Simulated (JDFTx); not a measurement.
TaRu: equation of state with PBE

TaRu:

```
Ta Ru
1.0
     3.05300    0.00000    0.00000
     0.00000    3.05300    0.00000
     0.00000    0.00000    3.38900
Ta Ru
1 1
Direct
  0.50000 0.50000 0.50000
  0.00000 0.00000 0.00000
```

```json
{"Program": "JDFTx 1.7.0 (patched build)", "Task": "equation of state", "Functional": "PBE", "Potentials or basis": "PseudoDojo-SR-PBE-0.5-standard with smoothed tails", "Cutoff": "1143 eV", "Density cutoff": "9143 eV", "k mesh": "9 × 9 × 8", "Occupations": "fermi-dirac, width 0.05 eV", "Spin": "no spin polarisation", "Local potential set to -Z/r beyond": "6 bohr", "Density cutoff over wavefunction cutoff": "8", "Max SCF steps": "100", "SCF threshold on the energy": "1e-09 Ha", "Solver of the electrons": "scf"}
```

```json
{
 "Equilibrium volume": "16.00 Å³/atom",
 "Bulk modulus at fixed shape and positions": "253 GPa",
 "Pressure derivative of the bulk modulus": "4.3"
}
```

Energy against volume, from the lowest point:
```csv
volume (Å³/atom),energy (meV/atom)
14.846,74.57
15.162,37.68
15.478,13.79
15.794,1.61
16.110,0.00
16.426,7.89
16.742,24.35
```

Caveat: the cell was scaled at fixed shape and fractional positions, which overstates the stiffness of a crystal with free parameters, most of all of layers and chains. The run has no spin-orbit coupling, so splittings on Ta are missing.
